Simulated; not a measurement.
**A film clamped to a substrate in HgPd**

These are results of DFT PBEsol, scalar-relativistic, plane waves, PAW, not measurements. Cutoff 420 eV, Γ-centred 16×16×14 k-points, Gaussian smearing of 0.15 eV. Spin–orbit coupling is left out, which can shift energies with elements as heavy as these. No spin polarisation. Energies are free energies at this smearing, counted from the undisturbed cell; pressure is positive in compression.

Reference structure (as given, not relaxed at this level; it stands at 0.0 GPa, and it needn't be the usual structure):

```
CELL_PARAMETERS angstrom
3.02995 0.00000 0.00000
0.00000 3.02995 0.00000
0.00000 0.00000 3.69200
ATOMIC_POSITIONS crystal
Hg 0.00000 0.00000 0.00000
Pd 0.50000 0.50000 0.50000
```

The cell (2 atoms, V0 = 33.89 Å³) is strained by p along both x and y and by q along z, fractional coordinates fixed. τp = (1/V0) ∂E/∂p = (σxx + σyy)(1 + p)(1 + q) and τq = (1/V0) ∂E/∂q = σzz(1 + p)², with tension positive.

| p | q | ΔE (meV/atom) | τp (GPa) | τq (GPa) |
| --- | --- | --- | --- | --- |
| 0.000 | 0.000 | 0.00 | 0.35 | -0.48 |
| -0.025 | 0.000 | 21.00 | -17.01 | -7.98 |
| 0.025 | 0.000 | 19.09 | 13.45 | 5.83 |
| 0.000 | -0.025 | 7.00 | -7.14 | -4.88 |
| 0.000 | 0.025 | 4.16 | 6.63 | 3.57 |

Q: Get the second derivatives of the energy density.

A: Central differences give A = ∂τp/∂p = 609 GPa (C11 + C22 + 2 C12), C = ∂τq/∂q = 169 GPa (C33) and the cross term B = ∂τq/∂p = 276 GPa (C13 + C23); ∂τp/∂q = 275 GPa must equal B, and any difference shows higher-order terms. The ions are clamped.

Q: A film of this crystal grows with z along the normal on a substrate that imposes p. How does its thickness respond, and what does the misfit cost?

A: Count p and q from the stress-free cell. A free surface needs τq = 0, so q = −(B/C) p = -1.64 p. The energy density left is (A − B²/C) p²/2 = M p², with the biaxial modulus M = 79 GPa (a small difference of large numbers, so errors of a few per cent in A, B and C become tens of per cent in M); a misfit of 1 % costs 0.83 meV/atom, against 3.22 meV/atom if the thickness were held.

In a metal these slopes depend on the k mesh and the smearing.

Timing: 25 of the runs behind this (PBEsol single point; inputs of 2 atoms) needed 11 to 21 s of wall time each (median 14 s), on one thread of Arm Neoverse V1. Launch command: `dft run input.yaml --threads 1 --pin off --max-ram 2560MiB --backend cpu --events-out ev --progress --plain --runs-dir out`. The hosts were shared, and the program was a development build.
